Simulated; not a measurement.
ScGe:

```xyz
4
Lattice="2.0048 -5.0508 0.0000 2.0048 5.0508 0.0000 0.0000 0.0000 3.7750" Properties=species:S:1:pos:R:3 pbc="T T T"
Ge    2.0048    0.9042    2.8312
Ge    2.0048   -0.9042    0.9437
Sc    2.0048    3.6670    2.8312
Sc    2.0048   -3.6670    0.9437
```

The cell comes from a database or a generator and needn't be the stable form of this composition.

| Property | Result |
| --- | --- |
| Program | unnamed code |
| Task | relaxation of cell and atoms |
| Functional | RPBE |
| Potentials or basis | built-in PAW |
| Cutoff | 420 eV (not typed: the program's choice for these potentials) |
| k mesh | 5 × 5 × 5 |
| Occupations | fermi-dirac, width 0.05 eV |
| Spin | no spin polarisation |

At the start: volume 19.11 Å³/atom.

Q: Where does the relaxation end?

A: It ends after 5 steps and the volume is 19.85 Å³/atom (+3.9 %); space group Cmcm (No. 63, to 0.05 Å).

Step by step:
| step | energy change (eV) | largest force (eV/Å) | volume (Å³) |
| --- | --- | --- | --- |
| 1 | 0.0000 | 0.0444 | 76.45 |
| 2 | -0.0077 | 0.1901 | 81.82 |
| 3 | -0.0306 | 0.0201 | 79.52 |
| 4 | -0.0307 | 0.0015 | 79.40 |
| 5 | -0.0314 | 0.0014 | 79.40 |

Final structure:
```
Ge Sc
1.0
     2.02652   -5.10715    0.00000
     2.02652    5.10715    0.00000
     0.00000    0.00000    3.83590
Ge Sc
2 2
Direct
  0.40977 0.59023 0.75000
  0.59023 0.40977 0.25000
  0.13575 0.86425 0.75000
  0.86425 0.13575 0.25000
```

Caveat: the plane-wave basis is chosen anew once the cell has moved, so the energies of steps on either side of that aren't comparable; the PAW data sets come from PBE, with cores solved anew for the run's functional, which leaves a small shift of forces and pressure.

The RPBE cell relaxation behind this (4 atoms in its input) took 9.9 s of wall time on 2 threads of Arm Neoverse V2, with a peak memory of 0.4 GiB. The command was `dft run input.yaml --threads 2 --pin off --max-ram 5632MiB --backend cpu --events-out ev --progress --plain --runs-dir out`. The host was shared, and the program was a development build.
